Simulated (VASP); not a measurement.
# BaF2 (Fm-3m) in VASP: phonons with PBE+D3(BJ)

Aim: the phonons of BaF2 with PBE+D3(BJ).

Everything below comes from runs of VASP 6.6.1. Logs are shortened: lines on timing, memory, paths and dates and some standing lists are left out, and cuts for length are marked.

### Step 1. The cell of the first run

It takes space group Fm-3m (No. 225, cubic). The conventional cell has a = 6.206 Å, b = 6.206 Å, c = 6.206 Å, α = 90.00°, β = 90.00°, γ = 90.00°. Within 3.5 Å of Ba (site symmetry m-3m) lie 8 F at 2.69 Å. Within 3.5 Å of F (site symmetry -43m) lie 4 Ba at 2.69 Å and 6 F at 3.10 Å.

### Step 2. Phonons, PBE+D3(BJ)

INCAR

```
SYSTEM = BaF2
  PREC = Accurate
  ENCUT = 520
  EDIFF = 1E-8
  ISMEAR = 0
  SIGMA = 0.01
  LREAL = .FALSE.
  LASPH = .TRUE.
  NELM = 60
  ALGO = Normal
  ISIF = 2
  LWAVE = .FALSE.
  LCHARG = .FALSE.
  GGA = PE
  IVDW = 12
  IBRION = 6
  NFREE = 2
  POTIM = 0.015
  NSW = 1
```

KPOINTS

```
regular mesh
0
G
  6 6 6
  0 0 0
```

POSCAR

```
BaF2
1.0
    0.0000000000      3.1032048109      3.1032048109
    3.1032048109      0.0000000000      3.1032048109
    3.1032048109      3.1032048109      0.0000000000
Ba F
1 2
Direct
    0.0000000000      0.0000000000      0.0000000000
    0.2500000000      0.2500000000      0.2500000000
    0.7500000000      0.7500000000      0.7500000000
```

Potentials or basis: VASP PAW PBE potentials, release 64 (Ba_sv, F).

On the command line:

```
$ cat potpaw_PBE.64/Ba_sv/POTCAR potpaw_PBE.64/F/POTCAR > POTCAR
$ mpirun -np 1 vasp_std > vasp.out
```

OUTCAR:

```text
SYSTEM = BaF2
   PREC = Accurate
   ENCUT = 520
   EDIFF = 1E-8
   ISMEAR = 0
   LREAL = .FALSE.
   LASPH = .TRUE.
   NELM = 60
   ISIF = 2
   GGA = PE
   IVDW = 12
   IBRION = 6
   NFREE = 2
   POTIM = 0.015
   NSW = 1
 IVDW          = 12

 ion  position               nearest neighbor table
   1  0.000  0.000  0.000-   3 2.69   3 2.69   3 2.69   2 2.69   3 2.69   2 2.69   2 2.69   2 2.69

   2  0.250  0.250  0.250-   1 2.69   1 2.69   1 2.69   1 2.69
   3  0.750  0.750  0.750-   1 2.69   1 2.69   1 2.69   1 2.69

  LATTYP: Found a face centered cubic cell.
 ALAT       =     6.2064096218

  Lattice vectors:

 A1 = (   0.0000000000,   3.1032048109,   3.1032048109)
 A2 = (   3.1032048109,   0.0000000000,   3.1032048109)
 A3 = (   3.1032048109,   3.1032048109,   0.0000000000)

Analysis of symmetry for initial positions (statically):
=====================================================================
 Subroutine PRICEL returns:
 Original cell was already a primitive cell.

 Routine SETGRP: Setting up the symmetry group for a
 face centered cubic supercell.

 Subroutine GETGRP returns: Found 48 space group operations
 (whereof 48 operations were pure point group operations)
 out of a pool of 48 trial point group operations.

The static configuration has the point symmetry O_h .

Analysis of symmetry for dynamics (positions and initial velocities):
=====================================================================
 Subroutine PRICEL returns:
 Original cell was already a primitive cell.

 Routine SETGRP: Setting up the symmetry group for a
 face centered cubic supercell.

 Subroutine GETGRP returns: Found 48 space group operations
 (whereof 48 operations were pure point group operations)
 out of a pool of 48 trial point group operations.

The dynamic configuration has the point symmetry O_h .

 Subroutine INISYM returns: Found 48 space group operations
 (whereof 48 operations are pure point group operations),
 and found     1 'primitive' translations

----------------------------------------------------------------------------------------

                                     Primitive cell

[... 119 lines left out ...]
 maximum number of plane-waves:      1639
 NGX is ok and might be reduce to    36
   NGX = 17   NGY = 17   NGZ = 17

--------------------------------------- Ionic step        1  -------------------------------------------

 number of electron      24.0000004 magnetization

 Free energy of the ion-electron system (eV)
  ---------------------------------------------------
  ext. energy  EPLUGINS =         0.00000000
  ---------------------------------------------------
  free energy    TOTEN  =       -17.11160117 eV

  energy without entropy =      -17.11160117  energy(sigma->0) =      -17.11160117

------------------------ aborting loop because EDIFF is reached ----------------------------------------

 Edisp (eV)   -0.39999

 E8    (eV) :    -0.1924
[... 155 lines left out ...]
--------------------------------------- Ionic step        5  -------------------------------------------

 number of electron      24.0000003 magnetization

 Free energy of the ion-electron system (eV)
  ---------------------------------------------------
  ext. energy  EPLUGINS =         0.00000000
  ---------------------------------------------------
  free energy    TOTEN  =       -17.11124401 eV

  energy without entropy =      -17.11124401  energy(sigma->0) =      -17.11124401

 E-fermi :  -1.9956     XC(G=0):  -8.6869

 val. band max:       -2.0943519311   @ k =   0.0000  -0.1667   0.1667
 cond. band min:       4.6652933160   @ k =   0.0000   0.0000   0.0000
 fundamental gap:      6.7596452471
 Fermi energy:        -1.9956393866

 k-point     1 :       0.0000    0.0000    0.0000
  band No.  band energies     occupation
      1     -25.1915      2.00000
      2     -21.0114      2.00000
      3     -20.9664      2.00000
      4     -10.0338      2.00000
      5     -10.0321      2.00000
      6     -10.0306      2.00000
[... 433 lines left out ...]
      3     -21.1284      2.00000
      4     -10.2568      2.00000
      5     -10.2502      2.00000
      6     -10.1073      2.00000
[... 8 lines left out ...]
     15       7.3416      0.00000
     16       8.2260      0.00000

 [... further k-points ...]

------------------------ aborting loop because EDIFF is reached ----------------------------------------

 Edisp (eV)   -0.39999

 E8    (eV) :    -0.1924
[... 26 lines left out ...]
  FREE ENERGIE OF THE ION-ELECTRON SYSTEM (eV)
  ---------------------------------------------------
  free  energy   TOTEN  =       -17.5112384196 eV

  energy  without entropy=      -17.5112384196  energy(sigma->0) =      -17.51123842

 INTERNAL STRAIN TENSORS FROM DISPLACED ATOMS
 ============================================

 INTERNAL STRAIN TENSOR FOR ION    1 for displacements in x,y,z  (eV/Angst):
          X           Y           Z          XY          YZ          ZX
  --------------------------------------------------------------------------------
  x     0.00000     0.00000     0.00000     0.00000     0.00000     0.00000
  y     0.00000     0.00000     0.00000     0.00000     0.00000     0.00000
  z     0.00000     0.00000     0.00000     0.00000     0.00000     0.00000

 INTERNAL STRAIN TENSOR FOR ION    3 for displacements in x,y,z  (eV/Angst):
          X           Y           Z          XY          YZ          ZX
  --------------------------------------------------------------------------------
  x     0.00000    -0.00000    -0.00000     0.00000     3.18290    -0.00000
  y    -0.00000     0.00000    -0.00000     0.00000    -0.00000     3.18290
  z    -0.00000    -0.00000     0.00000     3.18290    -0.00000     0.00000

 Eigenvectors and eigenvalues of the dynamical matrix
 ----------------------------------------------------

   1 f  =    7.514419 THz    47.214487 2PiTHz  250.654039 cm-1    31.077126 meV
             X         Y         Z           dx          dy          dz
      0.000000  0.000000  0.000000     0.000000   -0.000000   -0.000000
      1.551602  1.551602  1.551602    -0.695148   -0.129494    0.000000
      4.654807  4.654807  4.654807     0.695148    0.129494    0.000000
[... 43 lines left out ...]
   9 f/i=    0.002896 THz     0.018198 2PiTHz    0.096609 cm-1     0.011978 meV
             X         Y         Z           dx          dy          dz
      0.000000  0.000000  0.000000     0.024241   -0.058605   -0.882995
      1.551602  1.551602  1.551602     0.009005   -0.021771   -0.328014
      4.654807  4.654807  4.654807     0.009005   -0.021771   -0.328014

 ELASTIC MODULI CONTR FROM IONIC RELAXATION (kBar)
 Direction    XX          YY          ZZ          XY          YZ          ZX
 --------------------------------------------------------------------------------
 XX          -0.0000     -0.0000     -0.0000      0.0000      0.0000      0.0000
 YY          -0.0000     -0.0000     -0.0000      0.0000      0.0000      0.0000
 ZZ          -0.0000     -0.0000     -0.0000      0.0000      0.0000      0.0000
 XY           0.0000      0.0000      0.0000   -123.7451     -0.0000     -0.0000
 YZ           0.0000      0.0000      0.0000     -0.0000   -123.7451     -0.0000
 ZX           0.0000      0.0000      0.0000     -0.0000     -0.0000   -123.7451
 --------------------------------------------------------------------------------
```

OSZICAR:

```text
N       E                     dE             d eps       ncg     rms          rms(c)
DAV:   1     0.160169493933E+03    0.16017E+03   -0.13132E+04   512   0.139E+03
DAV:   2    -0.125558228935E+02   -0.17273E+03   -0.16835E+03   672   0.292E+02
DAV:   3    -0.188139319352E+02   -0.62581E+01   -0.62527E+01   664   0.651E+01
[... 48 lines left out ...]
DAV:   5    -0.171112436831E+02   -0.45455E-05   -0.54063E-05  1576   0.612E-02    0.102E-02
DAV:   6    -0.171112442990E+02   -0.61585E-06   -0.21119E-06  1776   0.148E-02    0.523E-03
DAV:   7    -0.171112439684E+02    0.33054E-06   -0.23248E-06  1816   0.168E-02    0.113E-03
DAV:   8    -0.171112440017E+02   -0.33303E-07   -0.36952E-07  1720   0.566E-03    0.844E-04
DAV:   9    -0.171112440093E+02   -0.75547E-08   -0.25016E-08  1760   0.131E-03
   5 F= -.17511238E+02 E0= -.17511238E+02  d E =-.577523E-46
```

stdout:

```text
POSCAR found type information on POSCAR BaF
 POSCAR found :  2 types and       3 ions
 scaLAPACK will be used
 LDA part: xc-table for (Slater+PW92), standard interpolation
 POSCAR, INCAR and KPOINTS ok, starting setup
 FFT: planning ... GRIDC
 FFT: planning ... GRID_SOFT
 FFT: planning ... GRID
 WAVECAR not read
 entering main loop
 Found     2 degrees of freedom:
 Finite differences POTIM= 0.01500 DOF=   2
 bond charge predicted
 Finite differences progress:
 bond charge predicted
 Finite differences progress:
 bond charge predicted
 Finite differences progress:
 bond charge predicted
 Finite differences progress:
```

It took 2.1 min on 1 thread of Intel Xeon 6975P-C, shared host; peak memory 0.25 GiB.

What came out:

| Quantity | Value |
| --- | --- |
| Highest phonon frequency at Γ, LO-TO splitting left out | 251 cm⁻¹ |
| Dispersion energy per atom | -0.133 eV |

Phonon frequencies in cm⁻¹ (negative: imaginary):
| q point | frequencies |
| --- | --- |
| (0.000, 0.000, 0.000) | 0 0 0 188 188 188 251 251 251 |

Caveat: the cell wasn't relaxed at this level first, which shifts response properties; spin-orbit coupling is left out, which moves the levels of the heavy elements.
